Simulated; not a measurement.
# Cu3Ge: the effect of functional

Crystal: Cu3Ge.

```
Ge Cu
1.0
     2.72837    0.00000    0.00000
    -1.36419    2.36284    0.00000
     0.00000    0.00000    8.26948
Ge Cu
1 3
Direct
  0.00000 0.00000 0.00000
  0.66667 0.33333 0.25769
  0.66667 0.33333 0.74231
  0.00000 0.00000 0.50000
```

The cell comes from a database or a generator and needn't be the stable form of this composition.

Alike in all runs:

```yaml
Program: an electronic-structure code
Task: band structure
Potentials_or_basis: all-electron LAPW, scalar-relativistic
Basis_error_allowed: 0.002 eV/atom
k_mesh: 11 × 11 × 4
Occupations: fermi-dirac, width 0.05 eV
Spin: no spin polarisation
```

Question: One run gave: pressure -4.0 GPa; largest force 0.02 eV/Å. Which functional did it use?
A. LDA
B. PBEsol
C. r2SCAN

Answer: C.

```tsv
functional	cutoff	pressure (GPa)	largest force (eV/Å)
PBEsol	274 eV (chosen from the basis error)	-5.6	0.04
LDA	275 eV (chosen from the basis error)	-10.1	0.12
r2SCAN	274 eV (chosen from the basis error)	-4.0	0.02
```

Wall time of the runs with 4 atoms in the input: PBEsol band structure, 98 s; LDA band structure, 1.7 min; r2SCAN band structure, 1.8 min. They ran on 2 threads of Intel Xeon at 2.5 GHz (Skylake/Cascade Lake). This isn't a like-for-like benchmark. The hosts were shared, and the program was a development build.
